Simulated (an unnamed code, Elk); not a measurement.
Bands of Mo

```
CELL_PARAMETERS angstrom
0.00000 2.01500 2.01500
2.01500 0.00000 2.01500
2.01500 2.01500 0.00000
ATOMIC_POSITIONS crystal
Mo 0.00000 0.00000 0.00000
```

The cell comes from COD entry 1534907, which wasn't checked; take it as a given geometry.

The calculation used Elk 11.2.3 with local patches, DFT, PBE, all-electron APW+lo, Dirac cores, scalar-relativistic bands.

Settings: a Γ-centred 14×14×14 k mesh, Fermi–Dirac smearing of 0.0816 eV, R·Kmax = 8 on the mean sphere radius, lmax = 10, no spin polarisation; the unnamed code's LAPW agrees with Elk's plain run of this crystal in finding no gap (where the two part, Elk's levels and gaps are left out).

Points in fractions of the reciprocal vectors of this cell: Γ (0, 0, 0), X (0.5, 0, 0.5), U (0.625, 0.25, 0.625), K (0.375, 0.375, 0.75), L (0.5, 0.5, 0.5), W (0.5, 0.25, 0.75). The path joins them by straight lines in the order Γ–X–U–K–Γ–L–W–X; legs that retrace an earlier one aren't tabulated. Energies are in eV from the Fermi level.

(1) List the levels at L between -20 and 10 eV.

(2) List the levels at Γ between -20 and 10 eV.

(3) List the levels at U between -20 and 10 eV.

(4) What is the band gap?

Results:

(1) -4.52, -0.88 (×2), 1.45, 3.89 (×2).

(2) -6.69, -0.70 (×3), 1.91 (×2).

(3) -3.86, -2.93, 0.08, 2.07, 3.61, 9.18, 9.62.

(4) none: bands cross the Fermi level, a metal.

Wall time: unnamed code, 31 s, on one thread (processor not recorded). Time covers all that its run computed. The unnamed code was a development build.
